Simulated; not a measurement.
Wanted: the native input for a run.

- Task: band structure
- Functional: PBE
- Potentials or basis: built-in PAW
- Cutoff: 420 eV (not typed: the program's choice for these potentials)
- k mesh: 5 × 5 × 5
- Occupations: fermi-dirac, width 0.05 eV
- Spin: no spin polarisation
- Hubbard terms: Zr d U = 1 eV
- Path: [["G", "Y", "H", "C", "E", "M1", "A", "X", "H1"], ["M", "D", "Z"], ["Y", "D"]]
- Points for each segment of the path: 10
- Hubbard projectors: ortho-atomic (the default)
- Double counting: fll (the default)

Crystal: ZrO2.

```
Zr O
1.0
     5.14870    0.00000    0.00000
     0.00000    5.20230    0.00000
    -0.84776    0.00000    5.25516
Zr O
4 8
Direct
  0.27620 0.46030 0.70900
  0.72380 0.96030 0.79100
  0.72380 0.53970 0.29100
  0.27620 0.03970 0.20900
  0.06940 0.16850 0.84630
  0.93060 0.66850 0.65370
  0.93060 0.83150 0.15370
  0.06940 0.33150 0.34630
  0.44900 0.74410 0.97920
  0.55100 0.24410 0.52080
  0.55100 0.25590 0.02080
  0.44900 0.75590 0.47920
```

These files were run (other wordings do the same):

input.yaml

```yaml
crystal:
  lattice:
    - [5.1487, 0.0, 0.0]
    - [0.0, 5.2023, 0.0]
    - [-0.8477618041, 0.0, 5.2551587544]
  atoms:
    - { symbol: Zr, position: [0.2762, 0.4603, 0.709] }
    - { symbol: Zr, position: [0.7238, 0.9603, 0.791] }
    - { symbol: Zr, position: [0.7238, 0.5397, 0.291] }
    - { symbol: Zr, position: [0.2762, 0.0397, 0.209] }
    - { symbol: O, position: [0.0694, 0.1685, 0.8463] }
    - { symbol: O, position: [0.9306, 0.6685, 0.6537] }
    - { symbol: O, position: [0.9306, 0.8315, 0.1537] }
    - { symbol: O, position: [0.0694, 0.3315, 0.3463] }
    - { symbol: O, position: [0.449, 0.7441, 0.9792] }
    - { symbol: O, position: [0.551, 0.2441, 0.5208] }
    - { symbol: O, position: [0.551, 0.2559, 0.0208] }
    - { symbol: O, position: [0.449, 0.7559, 0.4792] }
hamiltonian:
  xc: pbe
  pseudopotentials: { kind: paw }
  hubbard: { sites: [{ species: Zr, l: d, u_eff: 1.0 }] }
kpoints:
  mp_grid: { grid: [5, 5, 5] }
  band_path:
    path:
      - [[0.0, 0.0, 0.0], [0.0, 0.0, 0.5], [-0.433986103, 0.0, 0.5714582014], [-0.5, 0.0, 0.5], [-0.5, 0.5, 0.5], [-0.566013897, 0.5, 0.4285417986], [-0.5, 0.5, 0.0], [-0.5, 0.0, 0.0], [-0.566013897, 0.0, 0.4285417986]]
      - [[-0.433986103, 0.5, 0.5714582014], [0.0, 0.5, 0.5], [0.0, 0.5, 0.0]]
      - [[0.0, 0.0, 0.5], [0.0, 0.5, 0.5]]
    npoints: 10
scf:
  occupations: { method: fermi_dirac, width: 0.05 }
  n_extra_bands: 30
output:
  forces: true
  stress: true
  eigenvalues: true
  fatbands: true
```

Potentials or basis: built-in PAW.

Command:

```console
$ dft run input.yaml --threads 4 --pin off --max-ram 11264MiB --backend cpu --events-out ev --progress --plain --runs-dir out
```

Results of the run:

```yaml
Pressure: 6.0 GPa
Largest_force: 0.111 eV/Å
Band_gap_on_the_k_mesh: 3.84 eV, indirect (least direct gap 3.90 eV)
Band_gap_along_the_path: 3.82 eV, indirect (least direct gap 3.87 eV)
```

Caveat: the pressure holds a Pulay correction of +0.7 GPa for the finite cutoff.

It took 27 s on 4 threads of Arm Neoverse V2, on a shared host, peak memory 1.4 GiB.
